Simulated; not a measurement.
## Sr2BBrN2: single point with PBE

Sr2BBrN2:

```xyz
6
Lattice="2.0746 1.1978 8.8958 -2.0746 1.1978 8.8958 0.0000 -2.3955 8.8958" Properties=species:S:1:pos:R:3 pbc="T T T"
Sr    0.0009   -0.0490   20.1011
Sr   -0.0472    0.0149    6.5900
Br    0.0479    0.0240    0.0272
N    -0.0100    0.0193   14.6855
N    -0.0022    0.0244   12.0047
B    -0.0037    0.0301   13.3367
```

The cell comes from a database or a generator and needn't be the stable form of this composition.

The cell isn't the ideal one: atoms moved at random, drawn with an rms of 0.05 Å.

| Item | Value |
| --- | --- |
| Program | unnamed code |
| Task | single point |
| Functional | PBE |
| Potentials or basis | built-in PAW |
| Cutoff | 420 eV (not typed: the program's choice for these potentials) |
| k mesh | 8 × 8 × 8 |
| Occupations | fermi-dirac, width 0.05 eV |
| Spin | no spin polarisation |

| Item | Value |
| --- | --- |
| Pressure | 0.7 GPa |
| Largest force | 0.793 eV/Å |
| Band gap on the k mesh | 2.39 eV, indirect (least direct gap 2.87 eV) |

Forces on the atoms (eV/Å):
```
Sr   0.008  0.359 -0.125
Sr   0.182  0.029  0.116
Br  -0.067 -0.021 -0.060
N   -0.112  0.028  0.115
N    0.036 -0.247 -0.753
B   -0.047 -0.148  0.707
```

Stress tensor (GPa, compression positive):
```
-0.27  0.18  0.17
 0.18  0.32 -0.27
 0.17 -0.27  1.98
```

Levels at points of the mesh, in eV from the valence-band top:
```tsv
k point	band 18	band 19	band 20	band 21	band 22	band 23
(0.00, 0.00, 0.00)	-1.94	-0.49	-0.49	2.39	4.18	5.53
(0.00, 0.00, -0.50)	-2.16	-0.42	0.00	3.97	4.50	4.64
(0.00, -0.50, 0.00)	-2.19	-0.44	-0.03	4.08	4.46	4.72
(0.00, -0.50, -0.50)	-2.13	-0.55	-0.03	4.04	4.54	4.77
(-0.50, 0.00, 0.00)	-2.17	-0.43	-0.02	4.02	4.48	4.69
(-0.50, 0.00, -0.50)	-2.14	-0.56	-0.05	4.07	4.58	4.84
(-0.50, -0.50, 0.00)	-2.13	-0.55	-0.01	4.01	4.50	4.74
(-0.50, -0.50, -0.50)	-2.20	-0.39	-0.38	3.09	3.61	4.82
```

Run time: 36 s on 2 threads of Arm Neoverse V2, with other jobs on the host, peak memory 0.89 GiB.

A k mesh can miss the band edges.
